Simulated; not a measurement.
**YSb: what changed settings do**

The reference input for the program (plane-wave DFT with PAW):

```yaml
crystal:
  lattice:
    - [0.0, 3.095, 3.095]
    - [3.095, 0.0, 3.095]
    - [3.095, 3.095, 0.0]
  atoms:
    - { symbol: "Y", position: [0.5, 0.5, 0.5] }
    - { symbol: Sb, position: [0.0, 0.0, 0.0] }
basis:
  ecutwfc: 420
kpoints:
  mp_grid: { grid: [4, 4, 4] }
hamiltonian:
  xc: pbe
scf:
  occupations: { method: gaussian, width: 0.1 }
output:
  forces: true
  stress: true
  eigenvalues: true
```

Command:

```bash
dft run input.yaml --threads 1 --pin off --max-ram 1331MiB --backend cpu --events-out ev --progress --plain --runs-dir out
```

The run converges in 6 SCF iterations on 8 irreducible k-points: pressure 0.57 GPa, no gap.

The inputs are trials, many of them unsound on purpose. Their numbers show the effect of the settings and aren't properties of the material. Each trial's input is given as a difference from the reference's; energies are extrapolated to zero smearing where there is one, and pressure is positive in compression. Charged cells sit in a uniform background, and their pressures hang on that convention.

**Question.** Trial 1 (origin moved):

```diff
 crystal:
   atoms:
-    - { symbol: "Y", position: [0.5, 0.5, 0.5] }
-    - { symbol: Sb, position: [0.0, 0.0, 0.0] }
+    - { symbol: "Y", position: [0.511, 1.138, 1.103] }
+    - { symbol: Sb, position: [0.011, 0.638, 0.603] }
+total_charge: 0.1
 scf:
+  max_iter: 60
```

What happens?

**Answer.** The run converges in 6 SCF iterations on 8 irreducible k-points: pressure 1.90 GPa (with the neutralising background of the charged cell), no gap.

**Question.** Trial 2 (origin moved):

```diff
 crystal:
   atoms:
-    - { symbol: "Y", position: [0.5, 0.5, 0.5] }
-    - { symbol: Sb, position: [0.0, 0.0, 0.0] }
+    - { symbol: "Y", position: [1.055, 1.279, 0.651] }
+    - { symbol: Sb, position: [0.555, 0.779, 0.151] }
 basis:
-  ecutwfc: 420
+  ecutwfc: 340
 scf:
-  occupations: { method: gaussian, width: 0.1 }
+  occupations: { method: cold }
 output:
+  polarization: {}
```

How does this run end?

**Answer.** The program refuses the input:

```text
Error: output.polarization with scf.occupations: <smearing|tetrahedron|explicit> — the Berry phase is that of a manifold of filled bands, the same in number at every k-point — a smearing, tetrahedron or explicit fill defines no such manifold; use scf.occupations.method: fixed on an insulating deck
```

Next try, with these keys changed back:

```diff
 scf:
-  occupations: { method: cold }
+  occupations: { method: gaussian, width: 0.1 }
```

The message stays the same; the change is kept.

Next try, with these keys changed back:

```diff
 output:
-  polarization: {}
```

The run converges in 6 SCF iterations on 8 irreducible k-points: energy 4.57 meV per atom above the reference, pressure 0.57 GPa, no gap. It warns that the cutoff lies under the recommended one, 420 eV for these potentials.

**Question.** Trial 3 (strained):

```diff
 crystal:
   lattice:
-    - [0.0, 3.095, 3.095]
-    - [3.095, 0.0, 3.095]
-    - [3.095, 3.095, 0.0]
+    - [-0.0185162613, 3.0835478483, 3.075443198]
+    - [3.0170827905, -0.0241264912, 3.0810534279]
+    - [3.0227247467, 3.0948000345, -0.0297684474]
 basis:
-  ecutwfc: 420
+  ecutwfc: "13 Ha"
 kpoints:
-  mp_grid: { grid: [4, 4, 4] }
+  mp_grid: { kspacing: 1.3 }
 scf:
-  occupations: { method: gaussian, width: 0.1 }
+  occupations: { method: methfessel_paxton, width: "0.02 Ry" }
+  n_extra_bands: 1
+magnetization:
+  spin_polarized: true
```

How does this run end?

**Answer.** The run converges in 8 SCF iterations on 8 irreducible k-points: energy 455 meV per atom above the reference, pressure 1.51 GPa, no gap, cell moment 0.00 μB. It warns that the cutoff lies under the recommended one, 420 eV for these potentials; that no starting moments were given; that the state wasn't tested for a lower one.

**Question.** Trial 4:

```diff
 hamiltonian:
+  hubbard:
+    sites: [{ species: "Y", l: d, u: 5.5, j: 1.0 }]
+    projectors: atomic
 scf:
+  n_extra_bands: 12
 output:
+  efg: {}
```

What does the program give?

**Answer.** The run converges in 8 SCF iterations on 8 irreducible k-points: pressure 7.34 GPa, gap on the sampled k-points 0.40 eV (the reference is a metal, so it comes from the sampling or the changed settings). It warns that field gradients leave spin–orbit coupling out. Under a U the state reached may not be the lowest.

**Question.** Trial 5:

```diff
+total_charge: -2
 hamiltonian:
-  xc: pbe
+  xc: revpbe
 scf:
+  max_iter: 300
```

How does this run end?

**Answer.** The run converges in 7 SCF iterations on 8 irreducible k-points: pressure -16.85 GPa (with the neutralising background of the charged cell), no gap.

**Question.** Trial 6:

```diff
 kpoints:
+  band_path: { path: [VBM, CBM], npoints: 5 }
 hamiltonian:
+  pseudopotentials: { kind: nc, source: vasp }
 scf:
-  occupations: { method: gaussian, width: 0.1 }
+  occupations: { method: tetrahedron }
+  max_iter: 67
```

How does this run end?

**Answer.** The program refuses the input:

```text
Error: YAML parse error: error: line 16 column 41: unknown variant `vasp`, expected one of jth, dft, spms
```

Next try, with these keys changed back:

```diff
 hamiltonian:
-  pseudopotentials: { kind: nc, source: vasp }
```

The run converges in 7 SCF iterations on 8 irreducible k-points: energy 29.4 meV per atom above the reference, pressure 1.24 GPa, no gap. It warns that the printed bands weren't solved further after the SCF; that forces and stress under tetrahedra may miss the energy's slope.